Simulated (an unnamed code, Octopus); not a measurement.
This is a calculation of BeCo for the unnamed code.

Contents of input.yaml:

```yaml
crystal:
  lattice:
    - [2.606, 0.0, 0.0]
    - [0.0, 2.606, 0.0]
    - [0.0, 0.0, 2.606]
  atoms:
    - { symbol: Co, position: [0.5, 0.5, 0.5], spin: 2.0 }
    - { symbol: Be, position: [0.0, 0.0, 0.0] }
kpoints:
  mp_grid: { grid: [10, 10, 10] }
scf:
  occupations: { method: fermi_dirac, width: 0.05 }
hamiltonian:
  xc: pbesol
  pseudopotentials: { kind: all_electron, lapw: { basis_error: 0.001 } }
magnetization:
  spin_polarized: true
output:
  forces: true
  stress: true
  eigenvalues: true
  populations: true
```

Potentials or basis: all-electron LAPW, scalar-relativistic.

Command:

```sh
$ dft run input.yaml --threads 2 --pin off --max-ram 6144MiB --backend cpu --events-out ev --progress --plain --runs-dir out
```

Problem. What does the same run look like in Octopus 16.4? Potentials or basis there: pseudodojo_pbesol (PseudoDojo 0.4, PBEsol).

Solution. As run (cutoffs and basis follow the program's own potentials, and thresholds, step limits or extra output files can differ):

Contents of inp:

```
CalculationMode = gs
UnitsOutput = eV_Angstrom
PeriodicDimensions = 3
ExperimentalFeatures = yes
PseudopotentialSet = pseudodojo_pbesol
%LatticeParameters
 1*angstrom | 1*angstrom | 1*angstrom
%
%LatticeVectors
 2.606 | 0 | 0
 0 | 2.606 | 0
 0 | 0 | 2.606
%
%ReducedCoordinates
 "Co" | 0.5 | 0.5 | 0.5
 "Be" | 0 | 0 | 0
%
%Spacing
 0.10858333*angstrom | 0.10858333*angstrom | 0.10858333*angstrom
%
DerivativesOrder = 8
%KPointsGrid
 10 | 10 | 10
%
KPointsUseSymmetries = yes
XCFunctional = gga_x_pbe_sol + gga_c_pbe_sol
SpinComponents = polarized
KPointsUseTimeReversal = no
GuessMagnetDensity = user_defined
%AtomsMagnetDirection
 2.0
 0.0
%
SmearingFunction = fermi_dirac
Smearing = 0.05*eV
ExtraStates = 10
Eigensolver = chebyshev_filter
ConvRelDens = 3e-7
MaximumIter = 120
%Output
 density | cube
 elf | cube
 potential | cube
%
```

Potentials or basis: pseudodojo_pbesol (PseudoDojo 0.4, PBEsol).

Run with:

```bash
$ OMP_NUM_THREADS=1 octopus > out.log
```

Both were run:

|  | unnamed code | Octopus |
| --- | --- | --- |
| Net moment | 0.45 μB per cell | 0.48 μB per cell |

Where the unnamed code's input types no cutoff or centring, it takes its own default and a Γ-centred mesh.

The magnetic state is the one that the start led to; the real crystal's order can differ.

Wall-clock times with 2 atoms in the input: PBEsol single point in the unnamed code, 9.4 s on 2 threads of Arm Neoverse V2. Time covers all that its run computed. The hosts were shared with other jobs. The unnamed code was a development build.
